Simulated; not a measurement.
TaRu:

```
CELL_PARAMETERS angstrom
3.05300 0.00000 0.00000
0.00000 3.05300 0.00000
0.00000 0.00000 3.38900
ATOMIC_POSITIONS crystal
Ta 0.50000 0.50000 0.50000
Ru 0.00000 0.00000 0.00000
```

Program: an electronic-structure code. Alike in all runs: task band structure; potentials or basis all-electron LAPW, scalar-relativistic; no spin polarisation; cell as given; k mesh 9 × 9 × 8; smearing fermi-dirac 0.05 eV; basis error allowed 0.001 eV/atom.

**Question.** Order these runs on this cell by their pressure, lowest first.
A. level r2SCAN; cutoff (eV) 275
B. level LDA; cutoff (eV) 274
C. level PBEsol; cutoff (eV) 274

**Answer.** B (-10.4 GPa), C (-5.0 GPa), A (-1.1 GPa).

Cost: 3 timed runs behind this (inputs of 2 atoms) took 48 to 54 s of wall time each, on one thread of Arm Neoverse V1. The hosts were shared, and the program was a development build.
